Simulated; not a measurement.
## TiGe$_{2}$: N interstitial

Level of theory: DFT PBE, scalar-relativistic, plane waves, PAW. Run with 420 eV cutoff, 4×4×4 k-mesh, shifted by half a step, Gaussian smearing of 0.10 eV, no spin polarisation.

Host crystal, relaxed:

```cif
data_structure
_symmetry_space_group_name_H-M 'P 1'
_symmetry_Int_Tables_number 1
_cell_length_a 6.1836
_cell_length_b 5.0182
_cell_length_c 5.0902
_cell_angle_alpha 75.426
_cell_angle_beta 51.760
_cell_angle_gamma 52.815
_cell_volume 96.92
loop_
_atom_site_label
_atom_site_type_symbol
_atom_site_fract_x
_atom_site_fract_y
_atom_site_fract_z
_atom_site_occupancy
Ti1 Ti 0.00000 0.00000 0.00000 1
Ti2 Ti 0.25000 0.25000 0.25000 1
Ge1 Ge 0.66879 0.66879 0.33121 1
Ge2 Ge 0.33121 0.33121 0.66879 1
Ge3 Ge 0.58121 0.58121 0.91879 1
Ge4 Ge 0.91879 0.91879 0.58121 1
```

Supercell of 24 atoms, rows in host cell vectors: -1 0 2; 0 -1 -1; 2 -1 -1. Atoms relax at the host's cell, keeping the symmetry that the supercell leaves at the site. The cell is small, so energies carry finite-size errors of tenths of an eV. The host is a metal.

A cell with an odd number of electrons and no spin polarisation is a metal by construction and may be lower with spin.

Defect: N interstitial at (0.036, 0.292, 0.708) of the host cell, charge 0.

Give the relaxed supercell.

```
CELL_PARAMETERS angstrom
5.07056 4.41384 -4.33067
-5.07056 -4.41384 -4.33067
-5.07056 4.41384 4.33067
ATOMIC_POSITIONS crystal
Ti 0.00219 0.50440 0.49672
Ti 0.50865 0.76336 0.25318
Ti 0.50937 0.25829 0.75406
Ti 0.99911 0.00221 0.00299
Ti 0.50349 0.37663 0.37742
Ti 0.99423 0.63357 0.13762
Ti 0.00270 0.13177 0.62799
Ti 0.49256 0.87155 0.88271
Ge 0.34063 0.84458 0.51707
Ge 0.83201 0.08119 0.25221
Ge 0.83778 0.58466 0.75328
Ge 0.33898 0.32208 0.99792
Ge 0.66538 0.17016 0.49861
Ge 0.14568 0.38610 0.24212
Ge 0.16566 0.92157 0.74881
Ge 0.66197 0.66877 0.99618
Ge 0.66630 0.78739 0.62311
Ge 0.17141 0.04599 0.37976
Ge 0.17738 0.52938 0.85528
Ge 0.67252 0.29154 0.12637
Ge 0.34331 0.46316 0.62129
Ge 0.83154 0.71031 0.37908
Ge 0.80838 0.17882 0.85718
Ge 0.34037 0.97817 0.12605
N 0.19672 0.58067 0.11500
```
Around the defect: 1 Ti at 1.90 Å, 1 Ti at 1.94 Å, 1 Ge at 1.97 Å, 1 Ge at 2.01 Å, 1 Ge at 2.87 Å, 1 Ge at 2.89 Å, 1 Ge at 2.91 Å, 1 Ge at 2.92 Å. The run ended with a moment of 0.00 μB (no spin polarisation).

Cost: 2 runs of about 11 core-minutes in all, on AMD EPYC 9R45 (Zen 5) (shared hosts).